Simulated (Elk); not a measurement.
# Se in Elk: the effect of functional

Crystal: Se.

```
Se
1.0
     4.36620    0.00000    0.00000
    -2.18310    3.78124    0.00000
     0.00000    0.00000    4.95360
Se
3
Direct
  0.77460 0.77460 0.00000
  0.00000 0.22540 0.66667
  0.22540 0.00000 0.33333
```

Alike in all runs:

```yaml
Program: Elk 11.2.3 (patched build)
Task: band structure
Potentials_or_basis: APW+lo
rgkmax: 8
k_mesh: 7 × 7 × 6
Occupations: fermi-dirac, width 0.05 eV
Spin: no spin polarisation
```

```tsv
functional	gap on the mesh (eV)
PBEsol	1.14
LDA	1.09
PBE	?
TB-mBJ	1.60
```

Task: What does the run with functional PBE give?

Result: gap on the mesh 1.21 eV.

Caveats: the mesh misses the band edges, which the band path finds closer together; some core charge leaks from the spheres; this is a model potential without an energy functional, so only levels have meaning (some runs).

Wall-clock times with 3 atoms in the input: PBEsol band structure, 49 s; LDA band structure, 50 s; PBE band structure, 51 s; TB-mBJ band structure, 3.2 min. They ran on 8 threads of Arm Neoverse V2. This isn't a like-for-like benchmark. The hosts were shared, so the times are rough.
